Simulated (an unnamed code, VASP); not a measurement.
Given: the input of a run of VASP 6.6.1 on AgI.

INCAR

```
SYSTEM = AgI
ALGO     = Normal         ! electronic algorithm
EDIFF    = 1E-7           ! SCF threshold, eV
ENCUT    = 520            ! plane-wave cutoff, eV
GGA      = PE             ! functional
ISIF     = 2              ! what is computed and relaxed
ISMEAR   = -1             ! smearing method
LASPH    = .True.         ! aspherical terms in the spheres
LCHARG   = .False.        ! write CHGCAR
LREAL    = .False.        ! projectors in reciprocal space
LWAVE    = .False.        ! write WAVECAR
NBANDS   = 16             ! bands
NELM     = 80             ! most SCF steps
PREC     = Accurate       ! precision mode
SIGMA    = 0.05           ! smearing width, eV
```

The input KPOINTS:

```
k-points
0
Gamma
  7 7 7
  0 0 0
```

The input POSCAR:

```
AgI
1.0
    3.8028990186      0.0000000000      0.0000000000
    0.0000000000      3.8028990186      0.0000000000
    0.0000000000      0.0000000000      3.8028990186
I Ag
1 1
Direct
    0.5000000000      0.5000000000      0.5000000000
    0.0000000000      0.0000000000      0.0000000000
```

Potentials or basis: VASP PAW PBE potentials, release 64 (I, Ag).

Run with:

```console
$ cat potpaw_PBE.64/I/POTCAR potpaw_PBE.64/Ag/POTCAR > POTCAR
$ mpirun -np 1 vasp_std > vasp.out
```

Q: Set up the same calculation for the unnamed code. Potentials there: unnamed-code PAW.

A: As run (the cutoff follows the program's own potentials):

The input input.yaml:

```yaml
crystal:
  lattice:
    - [3.8028990186, 0.0, 0.0]
    - [0.0, 3.8028990186, 0.0]
    - [0.0, 0.0, 3.8028990186]
  atoms:
    - { symbol: I, position: [0.5, 0.5, 0.5] }
    - { symbol: Ag, position: [0.0, 0.0, 0.0] }
hamiltonian:
  xc: pbe
  pseudopotentials: { kind: paw }
kpoints:
  mp_grid: { grid: [7, 7, 7] }
scf:
  occupations: { method: fermi_dirac, width: 0.05 }
output:
  forces: true
  stress: true
  eigenvalues: true
```

Potentials or basis: unnamed-code PAW.

Run with:

```sh
$ dft run input.yaml --threads 2 --pin off --max-ram 5120MiB --backend cpu --events-out ev --progress --plain --runs-dir out
```

Both were run:

|  | VASP | unnamed code | unnamed code less VASP |
| --- | --- | --- | --- |
| gap on the k mesh at the Fermi level (eV) | none | none | - |
| pressure (GPa) | 1.4 | 1.5 | +0.04 |

A gap of «none» marks a metal or a gap that the smearing closes. The functional is the same, so the differences come from potentials, cutoffs and numerics. The two sets of potentials don't hold the same shells in valence.

Spin-orbit coupling is left out, which matters for the levels of I.

Run times:

|  | VASP | unnamed code |
| --- | --- | --- |
| wall time | not given | 1.1 s |
| run on | 1 core | 2 threads |
| processor | AMD EPYC 7571 | Intel Xeon Platinum 8488C (Sapphire Rapids) |
| launch command | `mpirun -np 1 vasp_std > vasp.out` | `dft run input.yaml --threads 2 --pin off --max-ram 5120MiB --backend cpu --events-out ev --progress --plain --runs-dir out` |

Each run was timed once on a shared host, so it is rough. A run may also have computed things that aren't shown. The unnamed code was a development build. These times show the scale of the cost.
